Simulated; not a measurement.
# Perturbing Na2MoO4

Base: a structure deposited in the COD whose atoms were relaxed with PBE, the cell held.

```
Na Mo O
1.0
     0.00000    4.55444    4.55444
     4.55444    0.00000    4.55444
     4.55444    4.55444    0.00000
Na Mo O
4 2 8
Direct
  0.62500 0.62500 0.62500
  0.12500 0.62500 0.62500
  0.62500 0.62500 0.12500
  0.62500 0.12500 0.62500
  0.00000 0.00000 0.00000
  0.25000 0.25000 0.25000
  0.88707 0.88707 0.88707
  0.91120 0.36293 0.36293
  0.88707 0.88707 0.33880
  0.36293 0.91120 0.36293
  0.33880 0.88707 0.88707
  0.36293 0.36293 0.36293
  0.88707 0.33880 0.88707
  0.36293 0.36293 0.91120
```

Sites (sets of like atoms) are named by element and the number of their first atom in this list.

The numbers come from a DFT calculation (PBE, plane waves and PAW, scalar-relativistic, 420 eV cutoff, Γ-centred 4×4×4 k-points, Fermi–Dirac smearing 0.02 eV).

**Question.** Variant: equal xy, yz and zx engineering shear strains of -4 %, ions at fixed fractional positions. What happens to the gradients (10²¹ V/m²)?

**Answer.** 

```csv
site,atoms,V_zz base,η base,V_zz variant,η variant
Na1,1,1.00,0.00,1.28,0.00
Na2,"2, 3, 4",1.00,0.00,0.91,0.62
Mo,"5, 6",0.00,–,-0.17,0.00
O7,"7, 12",2.43,0.00,1.35,0.00
O8,"8, 9, 10, 11, 13, …",2.43,0.00,2.83,0.34
```

The largest change of V_zz is on O7, from 2.43 to 1.35. In per cent, |V_zz| changes by -8 to +28 on Na, -44 to +16 on O (all sites that start above 0.5). Where |V_zz| stays above 0.1, η moves most on Na2, from 0.00 to 0.62. The number of symmetry-distinct sites goes from 3 to 5.

Without spin–orbit coupling (the program notes it for Mo) the gradients can shift by some per cent, and by up to a factor of two, as the program warns.
For the variant: The atoms aren't relaxed in the changed cell (largest force 3.1 eV/Å).

Time and hardware: of two timed runs behind this (inputs of 14 atoms), the shorter took 14 s of wall time and the longer 18 s, on one thread of Arm Neoverse V2. Launch command: `dft run input.yaml --threads 1 --pin off --max-ram 2560MiB --backend cpu --events-out ev --progress --plain --runs-dir out`. The hosts were shared, and the program was a development build.
